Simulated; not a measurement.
# Na2S5: a trial structure relaxed, part 3 of 3

Aim: relax Na2S5 from this start, structure listed in a database for this formula (Pnma, No. 62), and see where it ends.

DFT PBE, scalar-relativistic, plane waves, PAW.

## Step 5: Changed: mp_grid.grid [3, 2, 5], xc lda

The input, input.yaml:

```yaml
crystal:
  lattice:
    - [7.8414566693, 0.0, 0.0]
    - [0.0, 14.7921085998, 0.0]
    - [0.0, 0.0, 5.8973740961]
  atoms:
    - { symbol: Na, position: [0.9483849589, 0.75, 0.2011645448] }
    - { symbol: Na, position: [0.5516150411, 0.25, 0.7011645448] }
    - { symbol: Na, position: [0.4483849589, 0.75, 0.2988354552] }
    - { symbol: Na, position: [0.0516150411, 0.25, 0.7988354552] }
    - { symbol: Na, position: [0.0, 0.5, 0.0] }
    - { symbol: Na, position: [0.5, 0.5, 0.5] }
    - { symbol: Na, position: [0.5, 0.0, 0.5] }
    - { symbol: Na, position: [0.0, 0.0, 0.0] }
    - { symbol: S, position: [0.4514531663, 0.1351720493, 0.1068179833] }
    - { symbol: S, position: [0.0485468337, 0.8648279507, 0.6068179833] }
    - { symbol: S, position: [0.9514531663, 0.3648279507, 0.3931820167] }
    - { symbol: S, position: [0.5485468337, 0.6351720493, 0.8931820167] }
    - { symbol: S, position: [0.5485468337, 0.8648279507, 0.8931820167] }
    - { symbol: S, position: [0.9514531663, 0.1351720493, 0.3931820167] }
    - { symbol: S, position: [0.0485468337, 0.6351720493, 0.6068179833] }
    - { symbol: S, position: [0.4514531663, 0.3648279507, 0.1068179833] }
    - { symbol: S, position: [0.3542550054, 0.25, 0.2680697477] }
    - { symbol: S, position: [0.1457449946, 0.75, 0.7680697477] }
    - { symbol: S, position: [0.8542550054, 0.25, 0.2319302523] }
    - { symbol: S, position: [0.6457449946, 0.75, 0.7319302523] }
    - { symbol: S, position: [0.2935191215, 0.3968021091, 0.8353330603] }
    - { symbol: S, position: [0.2064808785, 0.6031978909, 0.3353330603] }
    - { symbol: S, position: [0.7935191215, 0.1031978909, 0.6646669397] }
    - { symbol: S, position: [0.7064808785, 0.8968021091, 0.1646669397] }
    - { symbol: S, position: [0.7064808785, 0.6031978909, 0.1646669397] }
    - { symbol: S, position: [0.7935191215, 0.3968021091, 0.6646669397] }
    - { symbol: S, position: [0.2064808785, 0.8968021091, 0.3353330603] }
    - { symbol: S, position: [0.2935191215, 0.1031978909, 0.8353330603] }
basis:
  ecutwfc: 420
kpoints:
  mp_grid: { grid: [3, 2, 5] }
hamiltonian:
  xc: lda
scf:
  occupations: { method: gaussian, width: 0.02 }
output:
  forces: true
  eigenvalues: true
  stress: true
```

Run with:

```bash
$ dft run input.yaml --threads 1 --pin off --max-ram 2560MiB --backend cpu --events-out ev --progress --plain --runs-dir out
```

The log of the run:

```text
Warning: RAYON_NUM_THREADS=1 ignored (pool sized by the plan → 1); use --threads N
Engine: dft, aarch64-unknown-linux-gnu
Pseudopotentials: kind: paw
Pseudopotential: Na, paw, valence charge 9, recommended cutoff 420 eV (normal), Na.paw
Pseudopotential: S, paw, valence charge 6, recommended cutoff 420 eV (normal), S.paw
Functional definition: SPW92
  exchange = slater_x
  correlation = pw_c
Crystal: 28 atoms, lattice volume = 684.046 Å³
Basis set: ecut = 420 eV, 13341 PW (Γ)
Bands: 124, of which v1, the nominal top of the filled ones, is band 96 counted from 1 (95 counted from 0)
Symmetry: 8 space group operations
Space group: Pnma (ITA 62), of the structure as read, at distance tolerance 8.8e-5 Å
k-points: 12 of 30
Non-local potential: Na, projectors of the file, l = 0: 3, l = 1: 2, l = 2: 1
Non-local potential: S, projectors of the file, l = 0: 2, l = 1: 2, l = 2: 2
PAW form: soft (Blöchl's): semilocal exchange-correlation on the pseudo side does not see the compensation charge
PAW frozen core: Na, regenerated for the run's functional, and the local potential with it (the file was generated under x = pbe(κ = 0.804, μ = 0.2195149727645171), c = pbe(β = 0.06672455060314922))
PAW frozen core: S, regenerated for the run's functional, and the local potential with it (the file was generated under x = pbe(κ = 0.804, μ = 0.2195149727645171), c = pbe(β = 0.06672455060314922))
PAW one-centre angular grid: Na, 110 points (default); XC on 64 Gauss nodes
PAW one-centre angular grid: S, 110 points (default); XC on 64 Gauss nodes
Initial density: superposition of atomic densities (neutral atoms: chi_scale 0, normalization atom), corrected by the library's trained network
Initial wavefunctions: pseudopotential atomic-orbital guess
Functional: x = slater, c = lda
SCF iter   1: F=—  HF=-29136.891878 eV  |F-HF|=—  |Δ(HF+E_count)|=         —  Δρ=6.22e-3  dr2=1.77e-1  ethr=1.77e-3  ⟨swp⟩=6.4  Hψ=6415  notcnv=0  defer=83
preconditioner: auto → Resta (q_TF=auto, 2.208 Å⁻¹)  ε∞=3.7  [insulator: Δε(μ)=1.579 eV  Ē_g=9.733 eV  σ=0.020 eV  W_gap=1.00  n_scr=122 (ndim 8)  ℏωp=16.1 eV  f_vac=0.020  D(μ)=0.00/eV (n_scr^D=0)  ε∞_Penn≈3.7]
SCF iter   2: F=—  HF=-29136.828811 eV  |F-HF|=—  |Δ(HF+E_count)|=   6.31e-2  Δρ=2.73e-3  dr2=3.87e-2  ethr=9.23e-5  ⟨swp⟩=2.0  Hψ=2946  notcnv=0  defer=226
SCF iter   3: F=—  HF=-29136.819341 eV  |F-HF|=—  |Δ(HF+E_count)|=   9.47e-3  Δρ=7.05e-4  dr2=3.87e-3  ethr=2.01e-5  ⟨swp⟩=2.0  Hψ=2288  notcnv=0  defer=100
automatic band count: iteration 3 solves 111 bands in place of 124: the levels show a gap, and the empty bands left out lie too high to hold charge; the band table lists the bands solved (type scf.n_extra_bands for more)
SCF iter   4: F=—  HF=-29136.818734 eV  |F-HF|=—  |Δ(HF+E_count)|=   6.06e-4  Δρ=1.47e-4  dr2=1.97e-4  ethr=2.02e-6  ⟨swp⟩=2.0  Hψ=1686  notcnv=0  defer=100
SCF iter   5: F=—  HF=-29136.818739 eV  |F-HF|=—  |Δ(HF+E_count)|=   4.74e-6  Δρ=5.74e-5  dr2=2.97e-5  ethr=1.03e-7  ⟨swp⟩=2.0  Hψ=1912  notcnv=0  defer=100
SCF iter   6: F=—  HF=-29136.818531 eV  |F-HF|=—  |Δ(HF+E_count)|=   2.09e-4  Δρ=1.44e-5  dr2=2.64e-6  ethr=1.55e-8  ⟨swp⟩=2.0  Hψ=1757  notcnv=0  defer=100
SCF iter   7: F=—  HF=-29136.818531 eV  |F-HF|=—  |Δ(HF+E_count)|=   2.44e-8  Δρ=5.65e-6  dr2=3.40e-7  ethr=1.38e-9  ⟨swp⟩=2.2  Hψ=1988  notcnv=0  defer=100
SCF iter   8: F=-29136.818531 eV  HF=-29136.818531 eV  |F-HF|=8.95e-10  |Δ(HF+E_count)|=   2.12e-8  Δρ=1.35e-6  dr2=2.31e-8  ethr=5.21e-11  ⟨swp⟩=9.1  Hψ=5112  notcnv=0
SCF 1 converged in 8 iterations: F = -29136.818531 eV  dr2 = 2.31e-8
SCF converged after 8 iterations
Free energy (F): -29136.818531 eV
Harris-Foulkes:  -29136.818531 eV  (|F-HF|=8.95e-10)
Internal energy: -29136.818531 eV  (E = F + TS)
E sigma→0 (E₀):  -29136.818531 eV
Fermi energy:    3.929454 eV
--- Per-component energies (eV) ---
  E_band       = -2087.773973
  E_kinetic    = 3093.537040
  E_local      = -14267.374687  (includes V_loc(G=0)·N_el)
  E_nonlocal   = 1526.684620
  E_hartree    = 5064.751783
  E_xc         = -2218.538864
  E_vxc        = -2136.713152  (∫ρ·V_xc dr)
  E_paw        = -13332.596478  (= ΣΔE_a)
  E_vpaw       = -433.405832  (= ΣTr[D̂ρ^β])
  E_aug_tail   = -0.000085  (compensation charges beyond the density's cutoff)
  E_ewald      = -9007.472931
  E_core_change = 4.191071  (= ΣΔE_core)
  E_smearing   = -0.000000  (= −TS)
  E_closure    = 0.000000  (closes the sum)
  Σ components = -29136.818531   (vs F -29136.818531, Δ=0.00e0)
--- Forces (eV/Å), atoms counted from 1 ---
  atom   1  Na     0.00373310     0.00000000     0.01547071
  atom   2  Na    -0.00373310    -0.00000000     0.01547071
  atom   3  Na     0.00373310     0.00000000    -0.01547071
  atom   4  Na    -0.00373310    -0.00000000    -0.01547071
  atom   5  Na     0.00000000    -0.00000000    -0.00000000
  atom   6  Na     0.00000000    -0.00000000     0.00000000
  atom   7  Na     0.00000000    -0.00000000     0.00000000
  atom   8  Na     0.00000000    -0.00000000    -0.00000000
  atom   9  S     -0.16242162     0.16447242    -0.07600954
  atom  10  S      0.16242162    -0.16447242    -0.07600954
  atom  11  S     -0.16242162    -0.16447242     0.07600954
  atom  12  S      0.16242162     0.16447242     0.07600954
  atom  13  S      0.16242162    -0.16447242     0.07600954
  atom  14  S     -0.16242162     0.16447242     0.07600954
  atom  15  S      0.16242162     0.16447242    -0.07600954
  atom  16  S     -0.16242162    -0.16447242    -0.07600954
  atom  17  S      0.11834746     0.00000000    -0.18867538
  atom  18  S     -0.11834746     0.00000000    -0.18867538
  atom  19  S      0.11834746    -0.00000000     0.18867538
  atom  20  S     -0.11834746    -0.00000000     0.18867538
  atom  21  S      0.09930419    -0.07895902     0.14576112
  atom  22  S     -0.09930419     0.07895902     0.14576112
  atom  23  S      0.09930419     0.07895902    -0.14576112
  atom  24  S     -0.09930419    -0.07895902    -0.14576112
  atom  25  S     -0.09930419     0.07895902    -0.14576112
  atom  26  S      0.09930419    -0.07895902    -0.14576112
  atom  27  S     -0.09930419    -0.07895902     0.14576112
  atom  28  S      0.09930419     0.07895902     0.14576112
  max |Σ_I F_I| component: 6.94e-17 eV/Å
--- Stress (GPa, compression-positive) ---
       -2.867777      -0.000000       0.000000
       -0.000000      -3.001752       0.000000
        0.000000       0.000000      -3.003073
  P = ⅓ Tr σ = -2.9575 GPa (-29.575 kbar)
--- Band table (eV; the first three rows and the last of 12) ---
  k-point 0: bands = ["-47.5798", "-47.5798", "-47.5795", "-47.5795", "-47.3729", "-47.3729", "-47.3728", "-47.3728", "-20.1073", "-20.1073", "-20.1057", "-20.1057", "-20.0857", "-20.0857", "-20.0805", "-20.0803", "-20.0780", "-20.0778", "-20.0740", "-20.0740", "-19.9005", "-19.9004", "-19.9001", "-19.9001", "-19.8746", "-19.8746", "-19.8744", "-19.8743", "-19.8643", "-19.8642", "-19.8638", "-19.8637", "-13.0880", "-13.0639", "-12.9167", "-12.9076", "-11.6664", "-11.5857", "-11.5172", "-11.4939", "-9.7834", "-9.6930", "-9.6107", "-9.6085", "-7.6272", "-7.6261", "-7.6137", "-7.5681", "-6.5159", "-6.4892", "-6.1914", "-6.1331", "-3.0801", "-2.9705", "-2.6920", "-2.6561", "-2.2240", "-2.1348", "-2.0757", "-1.8569", "-1.7318", "-1.6989", "-1.4482", "-1.3730", "-1.2718", "-1.0033", "-0.8284", "-0.8277", "-0.5784", "-0.4194", "-0.2382", "-0.0953", "0.0257", "0.0995", "0.2336", "0.2726", "0.9867", "1.1237", "1.1641", "1.1754", "1.1908", "1.3698", "1.3711", "1.4521", "1.5719", "1.6133", "1.8834", "2.0579", "2.1504", "2.4291", "2.5316", "2.5561", "2.6454", "2.7544", "2.8262", "3.1014", "4.8426", "5.1186", "5.2188", "5.2974", "5.6305", "5.6377", "5.7320", "5.8016", "5.8561", "5.9498", "5.9698", "6.1252", "6.3146", "6.3963", "6.4589"]
  k-point 1: bands = ["-47.5798", "-47.5798", "-47.5795", "-47.5795", "-47.3729", "-47.3729", "-47.3728", "-47.3728", "-20.1076", "-20.1075", "-20.1059", "-20.1059", "-20.0857", "-20.0857", "-20.0805", "-20.0803", "-20.0780", "-20.0778", "-20.0740", "-20.0740", "-19.9005", "-19.9004", "-19.9002", "-19.9001", "-19.8746", "-19.8746", "-19.8745", "-19.8744", "-19.8643", "-19.8642", "-19.8639", "-19.8638", "-13.0729", "-13.0525", "-12.9161", "-12.9079", "-11.6469", "-11.5729", "-11.5255", "-11.4984", "-9.7935", "-9.7192", "-9.6402", "-9.6359", "-7.6530", "-7.6498", "-7.6304", "-7.5927", "-6.4642", "-6.4314", "-6.1902", "-6.1341", "-3.0388", "-2.9494", "-2.6576", "-2.6216", "-2.3421", "-2.3128", "-1.9866", "-1.8702", "-1.7673", "-1.7080", "-1.4370", "-1.3887", "-1.3080", "-1.1390", "-0.7554", "-0.6790", "-0.5362", "-0.4657", "-0.0708", "-0.0473", "0.0511", "0.0921", "0.1386", "0.2143", "0.8038", "1.0407", "1.2409", "1.3358", "1.3412", "1.3707", "1.4586", "1.4746", "1.6297", "1.7063", "1.9006", "2.0578", "2.2105", "2.3905", "2.5642", "2.6175", "2.7434", "2.8400", "2.8878", "3.1294", "4.7531", "5.0439", "5.0987", "5.2346", "5.2352", "5.2406", "5.7227", "5.7454", "5.8952", "5.9252", "6.0894", "6.1163", "6.2962", "6.6492", "6.6511"]
  k-point 2: bands = ["-47.5798", "-47.5798", "-47.5795", "-47.5795", "-47.3729", "-47.3729", "-47.3728", "-47.3728", "-20.1079", "-20.1079", "-20.1061", "-20.1061", "-20.0856", "-20.0856", "-20.0804", "-20.0803", "-20.0779", "-20.0778", "-20.0740", "-20.0740", "-19.9004", "-19.9004", "-19.9003", "-19.9003", "-19.8746", "-19.8745", "-19.8745", "-19.8744", "-19.8642", "-19.8641", "-19.8641", "-19.8639", "-13.0439", "-13.0353", "-12.9153", "-12.9114", "-11.6006", "-11.5542", "-11.5428", "-11.5145", "-9.8003", "-9.7708", "-9.6852", "-9.6817", "-7.6921", "-7.6894", "-7.6521", "-7.6372", "-6.3489", "-6.3131", "-6.2127", "-6.1695", "-2.9460", "-2.9080", "-2.6167", "-2.5948", "-2.4646", "-2.4426", "-2.0529", "-1.9417", "-1.7968", "-1.7240", "-1.4429", "-1.4029", "-1.3294", "-1.2754", "-0.6412", "-0.5791", "-0.4498", "-0.4408", "-0.0878", "-0.0202", "0.1125", "0.1494", "0.1631", "0.2136", "0.7286", "0.8605", "1.4099", "1.4339", "1.4466", "1.5405", "1.5450", "1.5789", "1.7128", "1.7291", "1.9798", "2.0459", "2.2498", "2.2788", "2.7791", "2.8134", "2.8534", "2.9085", "2.9592", "3.0931", "4.7295", "4.7304", "4.8511", "4.8844", "5.2111", "5.2760", "5.4318", "5.4380", "5.8235", "5.8480", "6.0709", "6.1019", "6.3496", "6.4802", "6.9534"]
  k-point 11: bands = ["-47.5797", "-47.5797", "-47.5795", "-47.5795", "-47.3729", "-47.3729", "-47.3728", "-47.3728", "-20.1074", "-20.1074", "-20.1065", "-20.1065", "-20.0827", "-20.0827", "-20.0797", "-20.0797", "-20.0785", "-20.0785", "-20.0769", "-20.0769", "-19.9004", "-19.9004", "-19.9003", "-19.9003", "-19.8746", "-19.8746", "-19.8745", "-19.8745", "-19.8641", "-19.8641", "-19.8640", "-19.8640", "-13.0085", "-13.0085", "-12.9457", "-12.9457", "-11.5624", "-11.5624", "-11.5434", "-11.5434", "-9.7602", "-9.7602", "-9.7131", "-9.7131", "-7.6762", "-7.6762", "-7.6674", "-7.6674", "-6.2865", "-6.2865", "-6.2186", "-6.2186", "-2.8449", "-2.8449", "-2.6865", "-2.6865", "-2.3072", "-2.3072", "-2.0256", "-2.0256", "-1.7923", "-1.7923", "-1.6110", "-1.6110", "-1.0669", "-1.0669", "-0.7645", "-0.7645", "-0.3043", "-0.3043", "-0.0706", "-0.0706", "0.0469", "0.0469", "0.0666", "0.0666", "0.9390", "0.9390", "1.2257", "1.2257", "1.5443", "1.5443", "1.6209", "1.6209", "1.6893", "1.6893", "1.8077", "1.8077", "2.4207", "2.4207", "2.7160", "2.7160", "2.8801", "2.8801", "2.9785", "2.9785", "4.8734", "4.8734", "5.0041", "5.0041", "5.1502", "5.1502", "5.5453", "5.5453", "6.0921", "6.0921", "6.1444", "6.1444", "6.4587", "6.4587", "6.6591"]
```

Run time: 79 s. Hardware: 1 thread of Arm Neoverse V1, shared host; peak memory 1.2 GiB.

```tsv
run	ending	energy change	pressure (GPa)	gap (eV)	force (eV/Å)	cycles	time
step 4	converged	-	0.0	1.72	0.01	-	7.6 min
variant	converged	not comparable	-3.0	1.60	0.24	8	79 s
```

Total energies don't compare across a change of functional; the pressure goes from 0.0 to -3.0 GPa, the gap on the mesh goes from 1.72 to 1.60 eV and the largest force goes from 0.01 to 0.24 eV/Å. The k-point mesh changed too.

## Step 6: Results

This closing draws on all 3 parts. Changes of volume or cell count from the first structure of part 1.

Formation energies count from the elements, computed with the same settings in runs not shown here.

```
                          quantity                                                                       value
                              cell  a = 7.841 Å, b = 14.792 Å, c = 5.897 Å, α = 90.00°, β = 90.00°, γ = 90.00°
                       space group                                                               Pnma (No. 62)
                            volume                                                               24.43 Å³/atom
                   gap on the mesh                                                                     1.72 eV
formation energy from the elements                                                              -0.503 eV/atom
```

The space group stayed Pnma, and from the first guess the volume went from 22.95 to 24.43 Å³/atom. With -0.50 eV/atom it lies under the elements, which doesn't yet make it stable against other compounds of them.

These are semilocal Kohn-Sham gaps, which aren't the measured quantity. Such gaps usually fall short of the measured ones.
